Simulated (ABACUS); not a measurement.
Crystal: HfTc.

```xyz
2
Lattice="3.2700 0.0000 0.0000 0.0000 3.2700 0.0000 0.0000 0.0000 3.2700" Properties=species:S:1:pos:R:3 pbc="T T T"
Hf    0.0000    0.0000    0.0000
Tc    1.6350    1.6350    1.6350
```

* Program: ABACUS 3.10.1
* Task: single point
* Functional: PBE
* Potentials or basis: PseudoDojo NC SR 0.4.1 PBE standard
* Cutoff: 1143 eV
* Density cutoff: 4572 eV
* Basis: plane waves
* k mesh: 8 × 8 × 8
* Occupations: fermi-dirac, width 0.05 eV
* Spin: no spin polarisation

On this cell: pressure -0.3 GPa; largest force zero by symmetry; band gap on the k mesh none (metal or under the smearing width).

The same run follows on a disturbed copy (atoms moved at random, drawn with an rms of 0.05 Å):

```
CELL_PARAMETERS angstrom
3.27000 0.00000 0.00000
0.00000 3.27000 0.00000
0.00000 0.00000 3.27000
ATOMIC_POSITIONS crystal
Hf 0.99448 0.00564 0.00311
Tc 0.50276 0.50447 0.49722
```

Question: What changes?

Answer: The energy (extrapolated to zero smearing) moves by +0.2 meV/atom; pressure -0.3 GPa; largest force 0.252 eV/Å; band gap on the k mesh none (metal or under the smearing width).

Forces on the atoms (eV/Å):
```
Hf   0.204 -0.029 -0.145
Tc  -0.204  0.029  0.145
```

Cost: of two timed runs behind this (PBE single point; inputs of 2 atoms), the shorter took 8.2 s of wall time and the longer 76 s, on 4 MPI ranks of Intel Xeon 6975P-C (Granite Rapids). Launch command: `OMP_NUM_THREADS=1 mpirun -np 4 abacus > log`. The hosts were shared with other jobs, which can slow a run.
